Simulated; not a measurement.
# CaHCl under changes of volume

One of the cells (16.958 Å³/atom); the others are scaled copies at fixed shape and fractional positions:

```xyz
6
Lattice="3.8510 0.0000 0.0000 0.0000 3.8510 0.0000 0.0000 0.0000 6.8610" Properties=species:S:1:pos:R:3 pbc="T T T"
Ca    1.9255    0.0000    5.8593
Ca    0.0000    1.9255    1.0017
Cl    1.9255    0.0000    2.0926
Cl    0.0000    1.9255    4.7684
H     1.9255    1.9255    0.0000
H     0.0000    0.0000    0.0000
```

* Program: an electronic-structure code
* Functional: PBE
* Potentials or basis: built-in PAW
* Cutoff: 420 eV (not typed: the program's choice for these potentials)
* k mesh: 7 × 7 × 4
* Occupations: fermi-dirac, width 0.05 eV
* Spin: no spin polarisation

```csv
volume (Å³/atom),energy over the lowest point (meV/atom),pressure (GPa),gap on the mesh (eV),largest force (eV/Å)
15.941,?,?,?,?
16.280,38.04,6.4,4.26,1.305
16.619,25.88,5.1,4.30,1.223
16.958,16.21,4.0,4.34,1.145
17.298,8.81,3.0,4.37,1.070
17.637,3.46,2.1,4.40,1.000
17.976,0.00,1.2,4.43,0.932
```

Problem. What does the run at 15.941 Å³/atom give?

Solution. Energy over the lowest point 52.93 meV/atom; pressure 7.7 GPa; gap on the mesh 4.21 eV; largest force 1.391 eV/Å.

Worked out: A Birch-Murnaghan fit of order 3 (a polynomial in V^(-2/3)) to the other rows has no minimum within the range. It gives 52.96 meV/atom at 15.941 Å³/atom, against the run's 52.93, and -dE/dV = 7.7 GPa, against 7.7. A straight line through the other rows of the gap, of slope 1.7 eV per unit of ln V (its deformation potential), extrapolates to 4.23 eV, against the run's 4.21.

Energies are extrapolated to zero smearing.

Caveats: odd divisions of the mesh miss points on the zone boundary, where band edges often lie, so the gap on the mesh can be too wide; forces of over 1 eV/Å show positions far from the minimum, so gaps and moduli don't describe the material at rest (some runs).

A mesh can miss the band edges.

Run times: 7 timed runs behind this (PBE single point; inputs of 6 atoms) needed 2.5 to 4.1 s of wall time each (median 2.6 s), on one thread of Intel Xeon at 2.3 GHz. Launch command: `dft run input.yaml --threads 1 --pin off --max-ram 3584MiB --backend cpu --events-out ev --progress --plain --runs-dir out`. The hosts were shared, and the program was a development build.
